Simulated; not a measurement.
# Stiffness of CuI from strained cells

```xyz
2
Lattice="0.0000 3.0315 3.0315 3.0315 0.0000 3.0315 3.0315 3.0315 0.0000" Properties=species:S:1:pos:R:3 pbc="T T T"
Cu    4.5473    4.5473    4.5473
I     0.0000    0.0000    0.0000
```

Atom numbers follow the list: Cu1, I2.

The cell is COD entry 9004456, as deposited and not checked against the literature; nothing was relaxed. It differs from other determinations.

No spin–orbit coupling, which matters for the heavy atoms here.

Method: DFT, PBE, all-electron LAPW, scalar-relativistic.

The runs use a Γ-centred 9×9×9 k mesh, Fermi–Dirac smearing of 0.03 eV, basis error target 1 meV/atom, no spin polarisation.

The unstrained cell is at 0.32 GPa. Large strains and very small stresses are left out. Each strain is applied once, with fractional coordinates held (clamped ions), and σ below is the change of stress, positive in tension. One finite strain gives stress–strain coefficients at this pressure with an error of the order of the strain times third-order constants, a few per cent for each per cent of strain.

With z strained by -2 % at fixed volume, the run gives σzz − σxx = -0.51 GPa and εzz − εxx = -0.0302. Which stiffness follows?

C11 − C12 = (σzz − σxx)/(εzz − εxx) = 17 GPa.

With xy engineering shear strain of +1.5 %, the run gives σxy = 0.51 GPa and γxy = 2εxy = 0.0150. Which stiffness follows?

C44 (clamped ions) = σxy/γxy = 34 GPa.

Scaling the volume by 0.9800 and 1.0200 gives 1.19 GPa and -0.44 GPa. Combine this with the best C11 − C12 to estimate C11 and C12.

B = −ΔP/Δln V = 40.7 GPa = (C11 + 2 C12)/3; with C11 − C12 = 16.9 GPa, C11 = B + (2/3)(C11 − C12) = 52 GPa and C12 = B − (C11 − C12)/3 = 35 GPa.

Time and hardware: 5 timed runs behind this (inputs of 2 atoms) took 18 to 76 s of wall time each (median 27 s), on one thread of Arm Neoverse V1 or Arm Neoverse V2. Launch command: `dft run input.yaml --threads 1 --pin off --max-ram 2048MiB --backend cpu --events-out ev --progress --plain --runs-dir out`. The hosts were shared with other jobs. The program was a development build.
